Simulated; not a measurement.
# NiO2: tests of the settings

The task, for NiO2: see how the k-point mesh on the displaced cell moves the results.

Program: an electronic-structure code. Level of theory: DFT PBEsol, scalar-relativistic, plane waves, PAW. These are calculated values, not measurements.

4 further runs of the same task are left out: 2 for a broken database entry, 1 that didn't finish, 1 set aside as unsound or not needed. Runs told in other sessions of the task aren't counted.

## Step 1: The starting structure

The structure is monoclinic, space group C2/m (No. 12). Conventional cell: a = 4.875 Å, b = 2.814 Å, c = 4.802 Å, α = 90.00°, β = 109.55°, γ = 90.00°. Ni (site symmetry 2/m) has 6 O at 1.92 to 1.95 Å in its first shell of neighbours. O (site symmetry m) has 3 Ni at 1.92 to 1.95 Å in its first shell of neighbours.

Cell or atoms stand a little off a more symmetric structure (R-3m at a tolerance of 0.3 Å), so results at this geometry aren't those of that ideal crystal.

Coordinates:

```
CELL_PARAMETERS angstrom
2.43770 -1.40705 0.00000
2.43770 1.40705 0.00000
-1.60732 0.00000 4.52531
ATOMIC_POSITIONS crystal
Ni 0.00000 0.00000 0.00000
O 0.73800 0.73800 0.23100
O 0.26200 0.26200 0.76900
```

Source of the structure: the Crystallography Open Database. It is taken as it stands there.

## Step 2: The base input

input.yaml

```yaml
crystal:
  lattice:
    - [2.4377, -1.40705, 0.0]
    - [2.4377, 1.40705, 0.0]
    - [-1.60732, 0.0, 4.52531]
  atoms:
    - { symbol: Ni, position: [0.0, 0.0, 0.0] }
    - { symbol: O, position: [0.738, 0.738, 0.231] }
    - { symbol: O, position: [0.262, 0.262, 0.769] }
basis:
  ecutwfc: 420
kpoints:
  mp_grid: { grid: [12, 12, 6] }
hamiltonian:
  xc: pbesol
scf:
  occupations: { method: gaussian, width: 0.02 }
output:
  forces: true
  stress: true
  eigenvalues: true
  populations: true
```

It was run beforehand and gave: -2307.8478 eV/atom at zero smearing, pressure -17.37 GPa, largest force 2.117 eV/Å, gap on the mesh 0.68 eV, in 7 SCF cycles and 11 s.

The runs on the displaced cell use a copy made earlier, with the atoms moved and the axes strained (about 1 %) at random, so that forces and shear stress do not vanish.

## Step 3: K-point mesh on the displaced cell set to 1×1×1

input.yaml

```yaml
crystal:
  lattice:
    - [2.4482853192, -1.4221296618, -0.0247521763]
    - [2.4265736807, 1.384514466, -0.0016484302]
    - [-1.6316464897, 0.0495537344, 4.5668505524]
  atoms:
    - { symbol: Ni, position: [-0.0104088827, -0.0020777237, 0.0049260514] }
    - { symbol: O, position: [0.7503657836, 0.725167973, 0.2353168525] }
    - { symbol: O, position: [0.2615732865, 0.2600882351, 0.7827104313] }
basis:
  ecutwfc: 420
kpoints:
  mp_grid: { grid: [1, 1, 1] }
hamiltonian:
  xc: pbesol
scf:
  occupations: { method: gaussian, width: 0.02 }
output:
  forces: true
  stress: true
  eigenvalues: true
```

Launch:

```bash
> dft run input.yaml --threads 1 --pin off --max-ram 2560MiB --backend cpu --events-out ev --progress --plain --runs-dir out
```

Log (excerpt; [...] marks lines left out):

```text
Warning: RAYON_NUM_THREADS=1 ignored (pool sized by the plan → 1); use --threads N
[...]
Pseudopotentials: kind: paw
Pseudopotential: Ni, paw, valence charge 18, recommended cutoff 420 eV (normal), Ni.paw
Pseudopotential: O, paw, valence charge 6, recommended cutoff 420 eV (normal), O.paw
Functional definition: PBEsol
[...]
Crystal: 3 atoms, lattice volume = 31.177 Å³
Basis set: ecut = 420 eV, 619 PW (Γ), exchange–correlation on 40×40×72 points (8 copies of the dense FFT grid, shifted against one another)
Bands: 19, of which v1, the nominal top of the filled ones, is band 15 counted from 1 (14 counted from 0)
Symmetry: 1 space group operations
Space group: P1 (ITA 1), of the structure as read, at distance tolerance 3.1e-5 Å
k-points: 1
[...]
SCF iter   1: F=—  HF=-6918.684016 eV  |F-HF|=—  |Δ(HF+E_count)|=         —  Δρ=1.02e-1  dr2=9.47e-1  ethr=1.77e-3  ⟨swp⟩=6.0  Hψ=87  notcnv=0
[...]
SCF iter  12: F=-6918.317219 eV  HF=-6918.317219 eV  |F-HF|=1.98e-9  |Δ(HF+E_count)|=   1.56e-8  Δρ=3.78e-6  dr2=2.46e-9  ethr=2.96e-10  ⟨swp⟩=2.0  Hψ=68  notcnv=0
[...]
SCF converged after 12 iterations
Free energy (F): -6918.317219 eV
[...]
E sigma→0 (E₀):  -6918.317219 eV
Fermi energy:    8.729303 eV
[...]
--- Forces (eV/Å), atoms counted from 1 ---
  atom   1  Ni     0.63235772    -0.99357669     0.42598872
  atom   2  O     -0.26490223     0.42921341    -3.70835324
  atom   3  O     -0.36745463     0.56436254     3.28233955
[...]
--- Stress (GPa, compression-positive) ---
       -3.384743       0.671167       1.016165
        0.671167      -4.603224      -0.271176
        1.016166      -0.271176       0.521406
  P = ⅓ Tr σ = -2.4889 GPa (-24.889 kbar)
--- Band table (eV) ---
  k-point 0: bands = ["-95.8842", "-56.7567", "-56.7106", "-55.6889", "-11.0717", "-8.9535", "2.1011", "2.8056", "2.8995", "5.7961", "5.8676", "7.0568", "7.1847", "7.4690", "7.7685", "9.6901", "9.8496", "14.9642", "18.4896"]
```

Wall time 0.75 s (1 thread of Oxide Virtual Turin-like (Zen 5), shared host); peak memory 0.31 GiB.

Read-out: -2306.1057 eV/atom at zero smearing, pressure -2.49 GPa, largest force 3.742 eV/Å and a gap of 1.92 eV on the mesh.

## Step 4: K-point mesh on the displaced cell: 4×4×2

Changes to input.yaml since step 3:

```diff
@@ -12,3 +12,3 @@
 kpoints:
-  mp_grid: { grid: [1, 1, 1] }
+  mp_grid: { grid: [4, 4, 2] }
 hamiltonian:
```

Launch:

```bash
> dft run input.yaml --threads 1 --pin off --max-ram 2560MiB --backend cpu --events-out ev --progress --plain --runs-dir out
```

Log (excerpt; [...] marks lines left out):

```text
Warning: RAYON_NUM_THREADS=1 ignored (pool sized by the plan → 1); use --threads N
[...]
Pseudopotentials: kind: paw
Pseudopotential: Ni, paw, valence charge 18, recommended cutoff 420 eV (normal), Ni.paw
Pseudopotential: O, paw, valence charge 6, recommended cutoff 420 eV (normal), O.paw
Functional definition: PBEsol
[...]
Crystal: 3 atoms, lattice volume = 31.177 Å³
Basis set: ecut = 420 eV, 619 PW (Γ), exchange–correlation on 40×40×72 points (8 copies of the dense FFT grid, shifted against one another)
Bands: 19, of which v1, the nominal top of the filled ones, is band 15 counted from 1 (14 counted from 0)
Symmetry: 1 space group operations
Space group: P1 (ITA 1), of the structure as read, at distance tolerance 3.1e-5 Å
k-points: 20 of 32 (time reversal used)
[...]
SCF iter   1: F=—  HF=-6923.585462 eV  |F-HF|=—  |Δ(HF+E_count)|=         —  Δρ=1.55e-2  dr2=4.75e-2  ethr=1.77e-3  ⟨swp⟩=5.3  Hψ=1643  notcnv=0
[...]
SCF iter   8: F=-6923.570759 eV  HF=-6923.570759 eV  |F-HF|=1.58e-8  |Δ(HF+E_count)|=   1.45e-7  Δρ=2.28e-5  dr2=7.35e-8  ethr=3.33e-10  ⟨swp⟩=4.5  Hψ=1834  notcnv=0
[...]
SCF converged after 8 iterations
Free energy (F): -6923.570759 eV
[...]
E sigma→0 (E₀):  -6923.570759 eV
Fermi energy:    7.511890 eV
[...]
--- Forces (eV/Å), atoms counted from 1 ---
  atom   1  Ni     0.35915266    -0.54811132     0.47246990
  atom   2  O      0.06347221     0.31337463    -2.04222117
  atom   3  O     -0.42263296     0.23475646     1.56983170
[...]
--- Stress (GPa, compression-positive) ---
      -14.147000       1.755128       2.799577
        1.755116     -12.396089       0.228171
        2.799601       0.228164     -18.535919
  P = ⅓ Tr σ = -15.0263 GPa (-150.263 kbar)
--- Band table (eV; the first three rows and the last of 20) ---
  k-point 0: bands = ["-96.5140", "-57.0593", "-57.0200", "-56.9155", "-11.8318", "-9.7668", "1.4587", "2.3356", "2.4346", "5.2275", "5.2817", "6.3312", "6.4672", "6.6338", "6.7393", "9.0794", "9.2274", "14.4601", "17.9831"]
[...]
```

Run time: 2.1 s. Hardware: 1 thread of Oxide Virtual Turin-like (Zen 5), shared host; peak memory 0.33 GiB.

This run gives -2307.8569 eV/atom at zero smearing, pressure -15.03 GPa, largest force 2.067 eV/Å and a gap of 0.83 eV on the mesh.

## Step 5: K-point mesh on the displaced cell: 6×6×4

Changes to input.yaml since step 4:

```diff
@@ -12,3 +12,3 @@
 kpoints:
-  mp_grid: { grid: [4, 4, 2] }
+  mp_grid: { grid: [6, 6, 4] }
 hamiltonian:
```

Launch:

```bash
> dft run input.yaml --threads 1 --pin off --max-ram 2560MiB --backend cpu --events-out ev --progress --plain --runs-dir out
```

Log (excerpt; [...] marks lines left out):

```text
Warning: RAYON_NUM_THREADS=1 ignored (pool sized by the plan → 1); use --threads N
[...]
Pseudopotentials: kind: paw
Pseudopotential: Ni, paw, valence charge 18, recommended cutoff 420 eV (normal), Ni.paw
Pseudopotential: O, paw, valence charge 6, recommended cutoff 420 eV (normal), O.paw
Functional definition: PBEsol
[...]
Crystal: 3 atoms, lattice volume = 31.177 Å³
Basis set: ecut = 420 eV, 619 PW (Γ), exchange–correlation on 40×40×72 points (8 copies of the dense FFT grid, shifted against one another)
Bands: 19, of which v1, the nominal top of the filled ones, is band 15 counted from 1 (14 counted from 0)
Symmetry: 1 space group operations
Space group: P1 (ITA 1), of the structure as read, at distance tolerance 3.1e-5 Å
k-points: 76 of 144 (time reversal used)
[...]
SCF iter   1: F=—  HF=-6923.603818 eV  |F-HF|=—  |Δ(HF+E_count)|=         —  Δρ=1.57e-2  dr2=5.27e-2  ethr=1.77e-3  ⟨swp⟩=5.2  Hψ=6143  notcnv=0
[...]
SCF iter   9: F=-6923.588752 eV  HF=-6923.588752 eV  |F-HF|=3.06e-9  |Δ(HF+E_count)|=   2.93e-8  Δρ=5.98e-6  dr2=5.44e-9  ethr=3.13e-10  ⟨swp⟩=2.9  Hψ=5193  notcnv=0
[...]
SCF converged after 9 iterations
Free energy (F): -6923.588752 eV
[...]
E sigma→0 (E₀):  -6923.588752 eV
Fermi energy:    7.648060 eV
[...]
--- Forces (eV/Å), atoms counted from 1 ---
  atom   1  Ni     0.37078291    -0.56557165     0.48487410
  atom   2  O      0.04953297     0.31880569    -2.10006308
  atom   3  O     -0.42031869     0.24676946     1.61521282
[...]
--- Stress (GPa, compression-positive) ---
      -14.645029       1.739407       2.542421
        1.739406     -12.735523       0.192978
        2.542425       0.192979     -18.250904
  P = ⅓ Tr σ = -15.2105 GPa (-152.105 kbar)
--- Band table (eV; the first three rows and the last of 76) ---
  k-point 0: bands = ["-96.4998", "-57.0486", "-57.0088", "-56.8963", "-11.8347", "-9.7727", "1.4630", "2.3358", "2.4373", "5.2389", "5.2913", "6.3222", "6.4563", "6.6403", "6.7458", "9.0784", "9.2235", "14.4577", "17.9798"]
[...]
```

Wall time 7 s (1 thread of Oxide Virtual Turin-like (Zen 5), shared host); peak memory 0.39 GiB.

Result: -2307.8629 eV/atom at zero smearing, pressure -15.21 GPa, largest force 2.125 eV/Å and a gap of 0.85 eV on the mesh.

## Step 6: K-point mesh on the displaced cell set to 8×8×4

Changes to input.yaml since step 5:

```diff
@@ -12,3 +12,3 @@
 kpoints:
-  mp_grid: { grid: [6, 6, 4] }
+  mp_grid: { grid: [8, 8, 4] }
 hamiltonian:
```

Launch:

```bash
> dft run input.yaml --threads 1 --pin off --max-ram 2560MiB --backend cpu --events-out ev --progress --plain --runs-dir out
```

Log (excerpt; [...] marks lines left out):

```text
Warning: RAYON_NUM_THREADS=1 ignored (pool sized by the plan → 1); use --threads N
[...]
Pseudopotentials: kind: paw
Pseudopotential: Ni, paw, valence charge 18, recommended cutoff 420 eV (normal), Ni.paw
Pseudopotential: O, paw, valence charge 6, recommended cutoff 420 eV (normal), O.paw
Functional definition: PBEsol
[...]
Crystal: 3 atoms, lattice volume = 31.177 Å³
Basis set: ecut = 420 eV, 619 PW (Γ), exchange–correlation on 40×40×72 points (8 copies of the dense FFT grid, shifted against one another)
Bands: 19, of which v1, the nominal top of the filled ones, is band 15 counted from 1 (14 counted from 0)
Symmetry: 1 space group operations
Space group: P1 (ITA 1), of the structure as read, at distance tolerance 3.1e-5 Å
k-points: 132 of 256 (time reversal used)
[...]
SCF iter   1: F=—  HF=-6923.603557 eV  |F-HF|=—  |Δ(HF+E_count)|=         —  Δρ=1.57e-2  dr2=5.28e-2  ethr=1.77e-3  ⟨swp⟩=5.2  Hψ=10737  notcnv=0
[...]
SCF iter   9: F=-6923.588476 eV  HF=-6923.588476 eV  |F-HF|=3.35e-9  |Δ(HF+E_count)|=   3.04e-8  Δρ=6.18e-6  dr2=5.74e-9  ethr=3.24e-10  ⟨swp⟩=2.9  Hψ=9002  notcnv=0
[...]
SCF converged after 9 iterations
Free energy (F): -6923.588476 eV
[...]
E sigma→0 (E₀):  -6923.588476 eV
Fermi energy:    7.566290 eV
[...]
--- Forces (eV/Å), atoms counted from 1 ---
  atom   1  Ni     0.36986465    -0.56424321     0.48333825
  atom   2  O      0.05001760     0.31824320    -2.09435346
  atom   3  O     -0.41988505     0.24600395     1.61103887
[...]
--- Stress (GPa, compression-positive) ---
      -14.643756       1.735390       2.546433
        1.735390     -12.725821       0.197546
        2.546437       0.197547     -18.242447
  P = ⅓ Tr σ = -15.2040 GPa (-152.040 kbar)
--- Band table (eV; the first three rows and the last of 132) ---
  k-point 0: bands = ["-96.5002", "-57.0487", "-57.0086", "-56.8976", "-11.8349", "-9.7727", "1.4623", "2.3359", "2.4374", "5.2387", "5.2911", "6.3225", "6.4568", "6.6396", "6.7447", "9.0788", "9.2238", "14.4577", "17.9799"]
[...]
```

Wall time 6.7 s (1 thread of Oxide Virtual Turin-like (Zen 5), shared host); peak memory 0.41 GiB.

Result: -2307.8628 eV/atom at zero smearing, pressure -15.20 GPa, largest force 2.119 eV/Å and a gap of 0.73 eV on the mesh.

## Step 7: The sweep of the k-point mesh on the displaced cell side by side

ΔE: energy per atom at zero smearing, less that of the run at 10×10×6. Pressure is positive in compression.

| mesh | ΔE (meV/atom) | pressure (GPa) | largest change of a force component (eV/Å) | gap on the mesh (eV) | irreducible points | SCF cycles | CPU time |
| --- | --- | --- | --- | --- | --- | --- | --- |
| 1×1×1 | 1757 | -2.49 | 1.672 | 1.922 | 1 | 12 | 0.75 s |
| 4×4×2 | 5.94 | -15.03 | 0.052 | 0.826 | 20 | 8 | 2.1 s |
| 6×6×4 | -0.06 | -15.21 | 0.006 | 0.853 | 76 | 9 | 7 s |
| 8×8×4 | 0.03 | -15.20 | 0.001 | 0.731 | 132 | 9 | 6.8 s |
| 10×10×6 | 0.00 | -15.20 | 0.000 | 0.753 | 304 | 9 | 15 s |

The times were taken beside other jobs on the same host; read them as orders of magnitude.

## Step 8: Outcome

| quantity | value |
| --- | --- |
| k-point mesh on the displaced cell: within 10 and 1 meV/atom of 10×10×6 from | 4×4×2; 6×6×4 |

For the k-point mesh on the displaced cell, the energy stays within 1 meV/atom of the reference from 6×6×4 on, at about 0.46 of the reference's time. The reference is only the best run made, not a proven limit. A mesh shows the true gap only if it holds both band edges, so the gap need not fall steadily as the mesh grows. The error changes sign along the series, since a k mesh isn't variational. Forces stay within 0.01 eV/Å of the reference from 6×6×4 on. The listed cell is far from this method's equilibrium (-17.4 GPa, forces up to 2.12 eV/Å), so its values are not those of the relaxed crystal.

No run allows spin polarisation, though the cell holds Ni.
